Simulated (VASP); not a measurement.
# HfB (Fm-3m) in VASP: notebook

One crystal, HfB, is run at these levels: BLYP, AM05, PW91; tasks: relaxation of cell and atoms.

Program: VASP 6.6.1. These are calculated values, not measurements. Logs are shortened: lines on timing, memory, paths and dates and some standing lists are left out, and cuts for length are marked.

## Step 1: Starting point

It takes space group Fm-3m (No. 225, cubic). Conventional cell: a = 4.620 Å, b = 4.620 Å, c = 4.620 Å, α = 90.00°, β = 90.00°, γ = 90.00°. Around Hf (site symmetry m-3m) lie 6 B at 2.31 Å. B (site symmetry m-3m) is surrounded by 6 Hf at 2.31 Å.

## Step 2: Relaxation of cell and atoms, BLYP

The input, INCAR:

```
AGGAC = 1.0 ; AGGAX = 1.0
ALDAC = 0.0 ; ALDAX = 1.0
ALGO = Normal ; EDIFF = 1E-7
EDIFFG = -0.005 ; ENCUT = 600
GGA = B5 ; IBRION = 2
ISIF = 3 ; ISMEAR = -1
LASPH = T ; LCHARG = F
LREAL = F ; LWAVE = F
NELM = 80 ; NSW = 40
PREC = Accurate ; SIGMA = 0.05
```

The input, KPOINTS:

```
k-points
0
Gamma
  10 10 10
```

The input, POSCAR:

```
HfB
1.0
    0.0000000000      2.3100000000      2.3100000000
    2.3100000000      0.0000000000      2.3100000000
    2.3100000000      2.3100000000      0.0000000000
Hf B
1 1
Direct
    0.5000000000      0.5000000000      0.5000000000
    0.0000000000      0.0000000000      0.0000000000
```

Potentials or basis: VASP PAW PBE potentials, release 64 (Hf_pv, B).

Run with:

```
cat potpaw_PBE.64/Hf_pv/POTCAR potpaw_PBE.64/B/POTCAR > POTCAR
mpirun -np 1 vasp_std > vasp.out
```

OUTCAR:

```text
EDIFF = 1E-7
   EDIFFG = -0.005
   ENCUT = 600
   GGA = B5
   IBRION = 2
   ISIF = 3
   ISMEAR = -1
   LASPH = T
   LREAL = F
   NELM = 80
   NSW = 40
   PREC = Accurate

 ion  position               nearest neighbor table
   1  0.500  0.500  0.500-   2 2.31   2 2.31   2 2.31   2 2.31   2 2.31   2 2.31
   2  0.000  0.000  0.000-   1 2.31   1 2.31   1 2.31   1 2.31   1 2.31   1 2.31

  LATTYP: Found a face centered cubic cell.
 ALAT       =     4.6200000000

  Lattice vectors:

 A1 = (   0.0000000000,   2.3100000000,   2.3100000000)
 A2 = (   2.3100000000,   0.0000000000,   2.3100000000)
 A3 = (   2.3100000000,   2.3100000000,   0.0000000000)

Analysis of symmetry for initial positions (statically):
=====================================================================
 Subroutine PRICEL returns:
 Original cell was already a primitive cell.

 Routine SETGRP: Setting up the symmetry group for a
 face centered cubic supercell.

 Subroutine GETGRP returns: Found 48 space group operations
 (whereof 48 operations were pure point group operations)
 out of a pool of 48 trial point group operations.

The static configuration has the point symmetry O_h .

Analysis of symmetry for dynamics (positions and initial velocities):
=====================================================================
 Subroutine PRICEL returns:
 Original cell was already a primitive cell.

 Routine SETGRP: Setting up the symmetry group for a
 face centered cubic supercell.

 Subroutine GETGRP returns: Found 48 space group operations
 (whereof 48 operations were pure point group operations)
 out of a pool of 48 trial point group operations.

The dynamic configuration has the point symmetry O_h .

 Subroutine INISYM returns: Found 48 space group operations
 (whereof 48 operations are pure point group operations),
 and found     1 'primitive' translations

----------------------------------------------------------------------------------------

                                     Primitive cell

  volume of cell :      24.6528

  direct lattice vectors                    reciprocal lattice vectors
     0.000000000  2.310000000  2.310000000    -0.216450216  0.216450216  0.216450216
     2.310000000  0.000000000  2.310000000     0.216450216 -0.216450216  0.216450216
     2.310000000  2.310000000  0.000000000     0.216450216  0.216450216 -0.216450216

  length of vectors
     3.266833329  3.266833329  3.266833329     0.374902772  0.374902772  0.374902772

  position of ions in fractional coordinates (direct lattice)
     0.500000000  0.500000000  0.500000000
     0.000000000  0.000000000  0.000000000

  ion indices of the primitive-cell ions
   primitive index   ion index
[... 103 lines left out ...]
   LEPSILON=     F    determine dielectric tensor
   LRPA    =     F    only Hartree local field effects (RPA)
 conjugate gradient relaxation of ions
 non-spin polarized calculation
  energy-cutoff  :      600.00
  volume of cell :       24.65
 maximum number of plane-waves:       869
 NGX is ok and might be reduce to    28
   NGX = 13   NGY = 13   NGZ = 13

--------------------------------------- Ionic step        1  -------------------------------------------

 number of electron      13.0000000 magnetization

 Free energy of the ion-electron system (eV)
  ---------------------------------------------------
  ext. energy  EPLUGINS =         0.00000000
  ---------------------------------------------------
  free energy    TOTEN  =       -15.06183339 eV

  energy without entropy =      -15.05021131  energy(sigma->0) =      -15.05602235

------------------------ aborting loop because EDIFF is reached ----------------------------------------

  FORCE on cell =-STRESS in cart. coord.  units (eV):
  Direction    XX          YY          ZZ          XY          YZ          ZX
  --------------------------------------------------------------------------------------
  -------------------------------------------------------------------------------------
  Total        5.8635599      5.8635599      5.8635599      0.0000000     -0.0000000      0.0000000
  in kB      381.0710989    381.0710989    381.0710989      0.0000000     -0.0000000      0.0000000
  external PRESSURE =     381.0710989 kB  Pullay stress =       0.0000000 kB
[... 23 lines left out ...]
--------------------------------------- Ionic step        2  -------------------------------------------

 number of electron      12.9999999 magnetization

 E-fermi :   3.3100     XC(G=0):  -9.8957

 val. band max:        3.2872623087   @ k =  -0.2000   0.1000   0.0000
 cond. band min:       3.3892539310   @ k =  -0.2000   0.1000   0.0000
 fundamental gap:      0.1019916222
 Fermi energy:         3.3099522070

 k-point     1 :       0.0000    0.0000    0.0000
  band No.  band energies     occupation
      1     -26.9547      2.00000
      2     -26.9547      2.00000
      3     -26.9547      2.00000
      4      -4.7484      2.00000
      5       4.9754      0.00000
      6       4.9754      0.00000
      7       4.9754      0.00000
      8       6.0195      0.00000
      9       6.1864      0.00000
     10       6.1864      0.00000
[... 364 lines left out ...]
  FREE ENERGIE OF THE ION-ELECTRON SYSTEM (eV)
  ---------------------------------------------------
  free  energy   TOTEN  =       -15.5386843920 eV

  energy  without entropy=      -15.5262605263  energy(sigma->0) =      -15.53247246

[... ionic steps 4 to 15 ...]

--------------------------------------- Ionic step       16  -------------------------------------------

 number of electron      13.0000001 magnetization

------------------------ aborting loop because EDIFF is reached ----------------------------------------
[... 67 lines left out ...]
--------------------------------------- Ionic step       18  -------------------------------------------

 number of electron      13.0000001 magnetization

 Free energy of the ion-electron system (eV)
  ---------------------------------------------------
  ext. energy  EPLUGINS =         0.00000000
  ---------------------------------------------------
  free energy    TOTEN  =       -15.53961105 eV

  energy without entropy =      -15.52706905  energy(sigma->0) =      -15.53334005

 E-fermi :   4.5549     XC(G=0): -10.8596

 val. band max:        4.5148355360   @ k =  -0.4000   0.4000   0.1000
 cond. band min:       4.5747642248   @ k =   0.3000   0.2000   0.0000
 fundamental gap:      0.0599286888
 Fermi energy:         4.5548530384

 k-point     1 :       0.0000    0.0000    0.0000
  band No.  band energies     occupation
      1     -24.6276      2.00000
      2     -24.6276      2.00000
      3     -24.6276      2.00000
      4      -4.2872      2.00000
      5       6.5547      0.00000
      6       6.5547      0.00000
      7       6.5547      0.00000
      8       7.9773      0.00000
      9       7.9773      0.00000
     10       7.9773      0.00000
[... 328 lines left out ...]
  FREE ENERGIE OF THE ION-ELECTRON SYSTEM (eV)
  ---------------------------------------------------
  free  energy   TOTEN  =       -15.5396110466 eV

  energy  without entropy=      -15.5270690478  energy(sigma->0) =      -15.53334005

 reached required accuracy - stopping structural energy minimisation
```

OSZICAR:

```text
N       E                     dE             d eps       ncg     rms          rms(c)
DAV:   1     0.194367841775E+02    0.19437E+02   -0.82666E+03   940   0.137E+03
DAV:   2    -0.160527858260E+02   -0.35490E+02   -0.34084E+02  1200   0.209E+02
DAV:   3    -0.170495577979E+02   -0.99677E+00   -0.97516E+00  1232   0.250E+01
[... 114 lines left out ...]
DAV:   2    -0.155396221898E+02    0.36338E-04   -0.61803E-05   940   0.788E-02    0.409E-02
DAV:   3    -0.155396118269E+02    0.10363E-04   -0.30358E-05  1036   0.492E-02    0.346E-02
DAV:   4    -0.155396115658E+02    0.26107E-06   -0.39935E-07  1066   0.676E-03    0.286E-02
DAV:   5    -0.155396110808E+02    0.48493E-06   -0.91617E-07  1088   0.479E-03    0.599E-03
DAV:   6    -0.155396110466E+02    0.34295E-07   -0.49842E-08   498   0.134E-03
  18 F= -.15539611E+02 E0= -.15533340E+02  d E =-.486794E-04
```

It took 2.7 min on 1 thread of Intel Xeon Platinum 8488C (Sapphire Rapids), shared host; peak memory 0.17 GiB.

Results:

- Free energy: -15.5396 eV
- Relaxed volume: 14.64 Å³/atom
- Relaxed cell: a = 3.460 Å, b = 3.460 Å, c = 3.460 Å, α = 60.00°, β = 60.00°, γ = 60.00°
- Space group after relaxing (to 0.05 Å): Fm-3m (No. 225)
- Energy gained by relaxing: 238.9 meV/atom
- Ionic steps: 18
- Pressure after relaxing: 0.0 GPa
- Band gap on the k mesh: none (metal or under the smearing width)

Step by step:
```tsv
step	energy change (eV)	largest force (eV/Å)	pressure (GPa)	volume (Å³)
1	0.0000	0.0000	38.11	24.65
2	0.1605	0.0000	-22.93	36.66
3	-0.4769	0.0000	-1.26	29.51
4	-0.4778	0.0000	-0.22	29.31
5	-0.4777	0.0000	0.32	29.21
6	-0.4777	0.0000	0.32	29.21
7	-0.4777	0.0000	0.29	29.22
8	-0.4777	0.0000	0.29	29.22
9	-0.4777	0.0000	0.29	29.22
10	-0.4777	0.0000	0.29	29.22
11	-0.4777	0.0000	0.29	29.22
12	-0.4777	0.0000	0.29	29.22
13	-0.4777	0.0000	0.29	29.22
14	-0.4777	0.0000	0.27	29.22
15	-0.4777	0.0000	0.25	29.23
16	-0.4778	0.0000	0.21	29.23
17	-0.4778	0.0000	0.13	29.25
18	-0.4778	0.0000	-0.04	29.28
```

Final structure:
```
CELL_PARAMETERS angstrom
0.00000 2.44628 2.44628
2.44628 0.00000 2.44628
2.44628 2.44628 0.00000
ATOMIC_POSITIONS crystal
Hf 0.50000 0.50000 0.50000
B 0.00000 0.00000 0.00000
```

Caveat: the volume moved by over 15 % at a fixed basis, so the end points are rough; the PAW data sets were made with another functional, which shifts forces and pressure a little. Spin-orbit coupling is left out, which matters for the levels of Hf.

## Step 3: Relaxation of cell and atoms, AM05

The input, INCAR:

```
ALGO = Normal ; EDIFF = 1E-7
EDIFFG = -0.005 ; ENCUT = 600
GGA = AM ; IBRION = 2
ISIF = 3 ; ISMEAR = -1
LASPH = T ; LCHARG = F
LREAL = F ; LWAVE = F
NELM = 80 ; NSW = 40
PREC = Accurate ; SIGMA = 0.05
```

KPOINTS is that of step 2.

POSCAR is that of step 2.

Potentials or basis: VASP PAW PBE potentials, release 64 (Hf_pv, B).

Run with:

```
cat potpaw_PBE.64/Hf_pv/POTCAR potpaw_PBE.64/B/POTCAR > POTCAR
mpirun -np 1 vasp_std > vasp.out
```

OUTCAR:

```text
EDIFF = 1E-7
   EDIFFG = -0.005
   ENCUT = 600
   GGA = AM
   IBRION = 2
   ISIF = 3
   ISMEAR = -1
   LASPH = T
   LREAL = F
   NELM = 80
   NSW = 40
   PREC = Accurate

 ion  position               nearest neighbor table
   1  0.500  0.500  0.500-   2 2.31   2 2.31   2 2.31   2 2.31   2 2.31   2 2.31
   2  0.000  0.000  0.000-   1 2.31   1 2.31   1 2.31   1 2.31   1 2.31   1 2.31

  LATTYP: Found a face centered cubic cell.
 ALAT       =     4.6200000000

  Lattice vectors:

 A1 = (   0.0000000000,   2.3100000000,   2.3100000000)
 A2 = (   2.3100000000,   0.0000000000,   2.3100000000)
 A3 = (   2.3100000000,   2.3100000000,   0.0000000000)

Analysis of symmetry for initial positions (statically):
=====================================================================
 Subroutine PRICEL returns:
 Original cell was already a primitive cell.

 Routine SETGRP: Setting up the symmetry group for a
[... 375 lines left out ...]
      4      -4.8695      2.00000
      5       6.3930      0.00000
      6       6.3930      0.00000
      7       6.3930      0.00000
      8       8.0561      0.00000
      9       8.0561      0.00000
     10       8.0561      0.00000
[... 287 lines left out ...]
 k-point    24 :       0.4000    0.3000    0.0000
  band No.  band energies     occupation
      1     -24.8502      2.00000
      2     -24.6319      2.00000
      3     -24.6167      2.00000
      4      -2.0907      2.00000
      5       2.2126      2.00000
      6       3.6762      2.00000
      7       5.5357      0.00000
      8       6.2791      0.00000
      9      10.0156      0.00000
     10      11.4414      0.00000

 [... further k-points ...]

------------------------ aborting loop because EDIFF is reached ----------------------------------------

  FORCE on cell =-STRESS in cart. coord.  units (eV):
  Direction    XX          YY          ZZ          XY          YZ          ZX
  --------------------------------------------------------------------------------------
  -------------------------------------------------------------------------------------
  Total       -0.0026074     -0.0026074     -0.0026074      0.0000000     -0.0000000      0.0000000
  in kB       -0.1525364     -0.1525364     -0.1525364      0.0000000     -0.0000000      0.0000000
  external PRESSURE =      -0.1525364 kB  Pullay stress =       0.0000000 kB
[... 17 lines left out ...]
  FREE ENERGIE OF THE ION-ELECTRON SYSTEM (eV)
  ---------------------------------------------------
  free  energy   TOTEN  =       -18.0873398908 eV

  energy  without entropy=      -18.0727213733  energy(sigma->0) =      -18.08003063

 reached required accuracy - stopping structural energy minimisation
```

OSZICAR:

```text
N       E                     dE             d eps       ncg     rms          rms(c)
DAV:   1     0.165042538730E+02    0.16504E+02   -0.82802E+03   940   0.137E+03
DAV:   2    -0.183995108056E+02   -0.34904E+02   -0.33512E+02  1210   0.208E+02
DAV:   3    -0.193484816298E+02   -0.94897E+00   -0.93085E+00  1222   0.247E+01
DAV:   4    -0.193551991505E+02   -0.67175E-02   -0.66813E-02  1152   0.193E+00
[... 110 lines left out ...]
       N       E                     dE             d eps       ncg     rms          rms(c)
DAV:   1    -0.180873498948E+02   -0.13464E-04   -0.26547E-04   940   0.164E-01    0.359E-02
DAV:   2    -0.180873419730E+02    0.79217E-05   -0.13901E-05   940   0.370E-02    0.158E-02
DAV:   3    -0.180873399116E+02    0.20615E-05   -0.60664E-06  1078   0.224E-02    0.152E-02
DAV:   4    -0.180873398908E+02    0.20787E-07   -0.59802E-08   536   0.298E-03
  18 F= -.18087340E+02 E0= -.18080031E+02  d E =-.333999E-04
```

It took 96 s on 1 thread of Intel Xeon Platinum 8488C (Sapphire Rapids), shared host; peak memory 0.17 GiB.

Results:

```
Free energy                            : -18.0873 eV
Relaxed volume                         : 13.69 Å³/atom
Relaxed cell                           : a = 3.383 Å, b = 3.383 Å, c = 3.383 Å, α = 60.00°, β = 60.00°, γ = 60.00°
Space group after relaxing (to 0.05 Å) : Fm-3m (No. 225)
Energy gained by relaxing              : 91.5 meV/atom
Ionic steps                            : 18
Pressure after relaxing                : 0.0 GPa
Band gap on the k mesh                 : none (metal or under the smearing width)
```

Step by step:
```
step  energy change (eV)  largest force (eV/Å)  pressure (GPa)  volume (Å³)
   1              0.0000                0.0000           23.39        24.65
   2              0.1132                0.0000          -19.84        31.65
   3             -0.1829                0.0000           -0.63        27.48
   4             -0.1831                0.0000           -0.07        27.40
   5             -0.1830                0.0000            0.31        27.34
   6             -0.1830                0.0000            0.31        27.34
   7             -0.1830                0.0000            0.27        27.35
   8             -0.1830                0.0000            0.27        27.35
   9             -0.1830                0.0000            0.27        27.35
  10             -0.1830                0.0000            0.27        27.35
  11             -0.1830                0.0000            0.27        27.35
  12             -0.1830                0.0000            0.27        27.35
  13             -0.1830                0.0000            0.25        27.35
  14             -0.1830                0.0000            0.23        27.35
  15             -0.1830                0.0000            0.18        27.36
  16             -0.1831                0.0000            0.09        27.37
  17             -0.1831                0.0000           -0.09        27.40
  18             -0.1831                0.0000           -0.02        27.39
```

Final structure:
```cif
data_structure
_symmetry_space_group_name_H-M 'P 1'
_symmetry_Int_Tables_number 1
_cell_length_a 3.3834
_cell_length_b 3.3834
_cell_length_c 3.3834
_cell_angle_alpha 60.000
_cell_angle_beta 60.000
_cell_angle_gamma 60.000
_cell_volume 27.39
loop_
_atom_site_label
_atom_site_type_symbol
_atom_site_fract_x
_atom_site_fract_y
_atom_site_fract_z
_atom_site_occupancy
Hf1 Hf 0.50000 0.50000 0.50000 1
B1 B 0.00000 0.00000 0.00000 1
```

Levels at points of the mesh, in eV from the Fermi level:
```tsv
k point	band 4	band 5	band 6	band 7	band 8	band 9	band 10
(0.00, 0.00, 0.00)	-9.19	2.07	2.07	2.07	3.73	3.73	3.73
(0.50, 0.00, 0.00)	-4.71	-4.30	-1.16	-1.16	5.86	5.86	6.73
(0.50, 0.50, 0.00)	-6.36	-1.18	-0.88	2.08	2.08	5.60	7.03
```

Caveat: the PAW data sets were made with another functional, which shifts forces and pressure a little. Zero-point motion and thermal expansion aren't in these numbers.

## Step 4: Relaxation of cell and atoms, PW91

INCAR, as its differences from that of step 3:

```diff
@@ -2,3 +2,3 @@
 EDIFFG = -0.005 ; ENCUT = 600
-GGA = AM ; IBRION = 2
+GGA = 91 ; IBRION = 2
 ISIF = 3 ; ISMEAR = -1
```

KPOINTS is that of step 3.

POSCAR is that of step 3.

Run with:

```
cat potpaw_PBE.64/Hf_pv/POTCAR potpaw_PBE.64/B/POTCAR > POTCAR
mpirun -np 1 vasp_std > vasp.out
```

Wall time 88 s (1 thread of Intel Xeon Platinum 8488C (Sapphire Rapids), shared host); peak memory 0.17 GiB.

Results (log left out):

```yaml
Free_energy: -17.4084 eV
Relaxed_volume: 14.17 Å³/atom
Relaxed_cell: a = 3.422 Å, b = 3.422 Å, c = 3.422 Å, α = 60.00°, β = 60.00°, γ = 60.00°
Space_group_after_relaxing_to_0.05_Å: Fm-3m (No. 225)
Energy_gained_by_relaxing: 160.6 meV/atom
Ionic_steps: 17
Pressure_after_relaxing: 0.1 GPa
Band_gap_on_the_k_mesh: none (metal or under the smearing width)
```

The path:
```csv
step,energy change (eV),largest force (eV/Å),pressure (GPa),volume (Å³)
1,0.0000,0.0000,31.23,24.65
2,0.1618,0.0000,-22.44,34.26
3,-0.3206,0.0000,-0.99,28.51
4,-0.3211,0.0000,-0.14,28.37
5,-0.3211,0.0000,0.33,28.29
6,-0.3211,0.0000,0.34,28.29
7,-0.3211,0.0000,0.30,28.30
8,-0.3211,0.0000,0.30,28.30
9,-0.3211,0.0000,0.30,28.30
10,-0.3211,0.0000,0.30,28.30
11,-0.3211,0.0000,0.30,28.30
12,-0.3211,0.0000,0.30,28.30
13,-0.3211,0.0000,0.30,28.30
14,-0.3211,0.0000,0.27,28.30
15,-0.3211,0.0000,0.24,28.31
16,-0.3211,0.0000,0.18,28.32
17,-0.3211,0.0000,0.06,28.34
```

Final structure:
```
Hf B
1.0
     0.00000    2.41982    2.41982
     2.41982    0.00000    2.41982
     2.41982    2.41982    0.00000
Hf B
1 1
Direct
  0.50000 0.50000 0.50000
  0.00000 0.00000 0.00000
```

Levels at points of the mesh, in eV from the Fermi level:
```
           k point  band 4  band 5  band 6  band 7  band 8  band 9  band 10
(0.00, 0.00, 0.00)   -9.05    2.05    2.05    2.05    3.58    3.58     3.58
(0.50, 0.00, 0.00)   -4.54   -4.44   -1.13   -1.13    5.62    5.62     6.45
(0.50, 0.50, 0.00)   -6.34   -1.18   -0.74    1.97    1.97    5.36     6.73
```

Caveat: the PAW data sets were made with another functional, which shifts forces and pressure a little.

## Step 5: The reference run

An earlier run on the cell as given: functional PBE; potentials or basis VASP PAW PBE potentials, release 64 (Hf_pv, B); cutoff 520 eV; k mesh 10 × 10 × 10; occupations fermi-dirac, width 0.05 eV; no spin polarisation.

- Pressure: 30.5 GPa
- Band gap on the k mesh: none (metal or under the smearing width)

## Step 6: Summary

```tsv
task	level	cell	cutoff (eV)	gap on the mesh (eV)	pressure (GPa)	relaxed volume (Å³/atom)
relaxation of cell and atoms	BLYP	relaxed	600	none	0.0	14.64
relaxation of cell and atoms	AM05	relaxed	600	none	0.0	13.69
relaxation of cell and atoms	PW91	relaxed	600	none	0.1	14.17
single point	PBE	as given	520	none	30.5	-
```

Alike in all rows: potentials or basis VASP PAW PBE potentials, release 64 (Hf_pv, B); no spin polarisation; k mesh 10 × 10 × 10; smearing fermi-dirac 0.05 eV.

Caveats: the PAW data sets were made with another functional, which shifts forces and pressure a little (some runs); the volume moved by over 15 % at a fixed basis, so the end points are rough (some runs); the pressure on the cell as given is tens of GPa (some runs).

Total energies depend on the potentials used, so only differences within one code and one set of settings carry meaning.
